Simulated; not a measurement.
Pa under changes of volume

One of the cells (25.441 Å³/atom); the others are scaled copies at fixed shape and fractional positions:

```
Pa
1.0
    -1.97550    1.97550    1.62972
     1.97550   -1.97550    1.62972
     1.97550    1.97550   -1.62972
Pa
1
Cartesian
  0.0000 0.0000 0.0000
```

- Program: an electronic-structure code
- Functional: revPBE
- Potentials or basis: all-electron LAPW, relativistic spinors
- Cutoff: 237 eV (chosen from the basis error)
- Basis error allowed: 0.001 eV/atom
- k mesh: 8 × 8 × 8
- Occupations: fermi-dirac, width 0.1 eV
- Spin: spin-orbit coupling, no magnetisation
- Hubbard terms: Pa f U = 7 eV

| volume (Å³/atom) | energy over the lowest point (meV/atom) | pressure (GPa) |
| --- | --- | --- |
| 23.944 | 361.44 | 31.7 |
| 24.443 | 268.53 | 28.0 |
| 24.942 | 186.59 | 24.6 |
| 25.441 | ? | ? |
| 25.939 | 52.94 | 18.4 |
| 26.438 | 0.00 | 15.6 |

Q: What does the run at 25.441 Å³/atom give?

A: Energy over the lowest point 114.94 meV/atom; pressure 21.4 GPa.

Worked out: A Birch-Murnaghan fit of order 3 (a polynomial in V^(-2/3)) to the other rows has no minimum within the range. It gives 114.87 meV/atom at 25.441 Å³/atom, against the run's 114.94, and -dE/dV = 21.4 GPa, against 21.4.

Energies are extrapolated to zero smearing.

Caveats: an open f shell can end in a state above the lowest; U is the effective U less J, on atomic orbitals that reach past the spheres; the k mesh is thin for a metal, which can move the energy by tens of meV per atom; U without spin polarisation on a metal has little footing; the U is typed as a test and isn't derived for this compound.

Timing: 6 timed runs behind this (revPBE+U single point with spin-orbit coupling) took 61 to 65 s of wall time each (median 63 s), on 2 threads of Arm Neoverse V1. Launch command: `dft run input.yaml --threads 2 --pin off --max-ram 5120MiB --backend cpu --events-out ev --progress --plain --runs-dir out`. The hosts were shared, so the times are rough. The program was a development build.
